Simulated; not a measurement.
**How far is PAW off for NbPd$_{3}$?**

```
Nb Pd
1.0
    -1.95827    1.95827    4.01803
     1.95827   -1.95827    4.01803
     1.95827    1.95827   -4.01803
Nb Pd
1 3
Direct
  0.00000 0.00000 0.00000
  0.50000 0.50000 0.00000
  0.75000 0.25000 0.50000
  0.25000 0.75000 0.50000
```

Atoms are numbered in the order listed.

The conventional cell has a = 3.917 Å, b = 3.917 Å, c = 8.036 Å, α = 90.00°, β = 90.00°, γ = 90.00°. Nb (atom 1) is surrounded by 12 Pd at 2.77 to 2.81 Å. Around Pd (atom 2) lie 4 Nb at 2.77 Å and 8 Pd at 2.81 Å. Pd (atom 3) has 8 Pd at 2.77 to 2.81 Å and 4 Nb at 2.81 Å as nearest neighbours.

Structure from Materials Project entry mp-1135 (possibly hypothetical), not relaxed further.

Spin polarisation is left out, and whether a magnetic state lies lower isn't shown here.

Methods: DFT, LDA, PAW with the program's default frozen-core files, scalar-relativistic; DFT, LDA, all-electron PAW with datasets made for the crystal, scalar-relativistic; DFT, LDA, all-electron LAPW, scalar-relativistic.

For PAW: a Γ-centred 12×12×12 k mesh, Fermi–Dirac smearing of 0.05 eV, cutoff 420 eV, no spin polarisation; the PAW files were made with PBE, and the program remakes their frozen cores for this functional. The crystal-made all-electron datasets (AE datasets) take a cutoff of 260 eV at this cell. LAPW targets a basis error of 1 meV/atom. The runs share mesh, smearing and spin set-up. Plane-wave (PAW) pressures include the program's estimate of the Pulay term.

Stress and pressure are positive in compression.

No spin–orbit coupling: at heavy atoms the gradients can be off by tens of per cent for that reason.

In a metal, gradients converge slowly with the k mesh: the values move by tens of per cent from one mesh to another, at times in sign, so only the comparison on one mesh counts.

Levels count from the Fermi level.

```
                             quantity     PAW  AE datasets    LAPW
                       pressure (GPa)  -11.27       -11.28  -11.28
                      stress xx (GPa)  -11.36       -11.37  -11.37
                      stress zz (GPa)  -11.10       -11.11  -11.11
       highest filled level at Γ (eV)  -0.368       -0.368  -0.369
         lowest empty level at Γ (eV)   0.628        0.628   0.628
       highest filled level at M (eV)  -0.370       -0.370  -0.370
         lowest empty level at M (eV)   1.517        1.519   1.519
field gradient Vzz at Nb1 (10²¹ V/m²)       ?            ?       –
field gradient Vzz at Pd2 (10²¹ V/m²)  -11.33       -11.38       –
field gradient Vzz at Pd3 (10²¹ V/m²)    1.47         1.45       –
```

Fill in "PAW" for the row "field gradient Vzz at Nb1 (10²¹ V/m²)".

-2.26.

What belongs in the row "field gradient Vzz at Nb1 (10²¹ V/m²)", column "AE datasets"?

-2.31.

Cost: 3 timed runs behind this (inputs of 4 atoms) needed 47 s to 6.1 min of wall time each, on one thread (processor not recorded). The program was a development build.
